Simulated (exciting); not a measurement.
CuI: single point with RPBE

The system is CuI.

```
I Cu
1.0
     0.00000    2.86209    2.86209
     2.86209    0.00000    2.86209
     2.86209    2.86209    0.00000
I Cu
1 1
Direct
  0.50000 0.50000 0.50000
  0.00000 0.00000 0.00000
```

Measurements of this composition are mostly on another form, of space group No. 216.

- Program: exciting (release sodium)
- Task: single point
- Functional: RPBE
- Potentials or basis: all-electron LAPW+lo, shipped species files, valence relativity iora*
- rgkmax: 9
- k mesh: 8 × 8 × 8
- Occupations: gaussian, width 0.1 eV
- Spin: no spin polarisation

The band gap on the k mesh is none (metal or under the smearing width). The density of states at the Fermi level is 0.31 states/eV per cell.

Levels at points of the mesh, in eV from the Fermi level:
| k point | band 14 | band 15 | band 16 | band 17 | band 18 | band 19 | band 20 | band 21 |
| --- | --- | --- | --- | --- | --- | --- | --- | --- |
| (0.00, 0.00, 0.00) | -1.96 | -1.89 | -1.89 | -1.89 | 0.91 | 7.36 | 7.36 | 7.36 |
| (0.50, 0.00, 0.00) | -1.74 | -1.65 | -0.05 | -0.05 | 2.81 | 4.39 | 4.39 | 5.62 |
| (0.50, 0.50, 0.00) | -1.87 | -1.66 | -1.66 | -1.55 | -0.47 | 4.45 | 9.97 | 9.97 |

Run time: 3.3 min on 1 thread of Arm Neoverse V1, with other jobs on the host, peak memory 0.14 GiB.

Caveat: the log's total energy holds no entropy term; the free energy is that total less TS from the occupations; the run has no spin polarisation; semilocal functionals often make such compounds metallic where correlation or magnetic order opens a gap, which also shifts bond lengths. Spin-orbit coupling is left out, which matters for the levels of I.
